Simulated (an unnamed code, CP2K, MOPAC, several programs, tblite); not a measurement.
Many methods on one cell: Cs2ZrF6 (P-3m1)

Cs2ZrF6 (started from an entry of an open crystallographic database), relaxed with r2SCAN in the unnamed code, was computed with several methods. The symmetry is P-3m1 (No. 164, trigonal); a = 6.399 Å, c = 4.974 Å in the conventional setting, 19.60 Å³ an atom. Cs is surrounded by 12 F at 3.10–3.29 Å; Zr is surrounded by 6 F at 2.02 Å; F is surrounded by 1 Zr at 2.02 Å and 4 Cs at 3.10–3.29 Å. Calculated for a static, non-magnetic cell.

Space group P-3m1 (No. 164). a = 6.399 Å, b = 6.399 Å, c = 4.974 Å, α = 90.00°, β = 90.00°, γ = 120.00°

| atom | site | symmetry | x | y | z |
| --- | --- | --- | --- | --- | --- |
| Cs | 2d | 3m. | 0.3333 | 0.6667 | 0.6982 |
| Zr | 1a | -3m. | 0.0000 | 0.0000 | 0.0000 |
| F | 6i | .m. | 0.1521 | 0.8479 | 0.2232 |

Gaps and times are for a single point on this cell; volume and bulk modulus come from each method's own relaxation or energy curve at fixed shape, which is too stiff where a cell has free coordinates or axes. Times are rough, from shared hosts (Arm Neoverse V2), and each method has its own mesh and cell size. A double dagger marks a value from a curve with shape and coordinates held. GFN1-xTB (tblite): levels, charges or heat of formation failed a check of plausibility, so no values are given. PM6 (MOPAC), PM7 (MOPAC), GFN1-xTB (tblite) treat a cluster of cells at its zone centre, which samples few k points: where these miss a band edge, the gap comes out too large for that reason alone. Gaps from k meshes are read at a limited set of points (mesh, symmetry points, PBE's band edges), so each method's own least gap may be somewhat smaller. xTB and the PM methods were fitted mostly to molecules, and can miss a solid's gap by electronvolts. Minimal bases can be far off for gaps. d marks a direct gap, i an indirect one (no mark: not told apart), a dash a value that wasn't computed or didn't pass its checks.

```csv
method,kind,gap (eV),own volume (Å³/atom),bulk modulus (GPa),atoms computed,processor time
PM6 (MOPAC),semi-empirical,12.07,–,–,72,–
light PBE (260 eV and a coarse mesh),light plane-wave,7.10 i,–,–,9,2.6 s
PM7 (MOPAC),semi-empirical,5.41,–,–,72,–
GFN1-xTB (tblite),tight binding,–,–,–,72,–
PBE,semilocal,7.07 i,21.11,57‡,9,15 s
PBE/SZV (CP2K),small basis,6.05 d,21.10‡,63‡,9,–
r2SCAN,semilocal,7.71 i,19.60,69‡,9,36 s
PBE/DZVP (CP2K),small basis,6.98 i,20.22‡,63‡,9,–
```

Against r2SCAN (7.71 eV) and with closed or daggered gaps left aside, the nearest gap at the points sampled is that of light PBE (260 eV and a coarse mesh) (-0.61 eV) and the farthest that of PM6 (MOPAC) (+4.36 eV). r2SCAN is only a yardstick of convenience: semilocal gaps usually lie below measured ones, which GLLB-SC and hybrids aim to mend.

Volumes against r2SCAN's: PBE +7.7 %.

Runs without a result: GFN2-xTB (tblite) (single point), GLLB-SC (GPAW) (single point, out of time).

The runs are scalar-relativistic, without spin-orbit coupling.
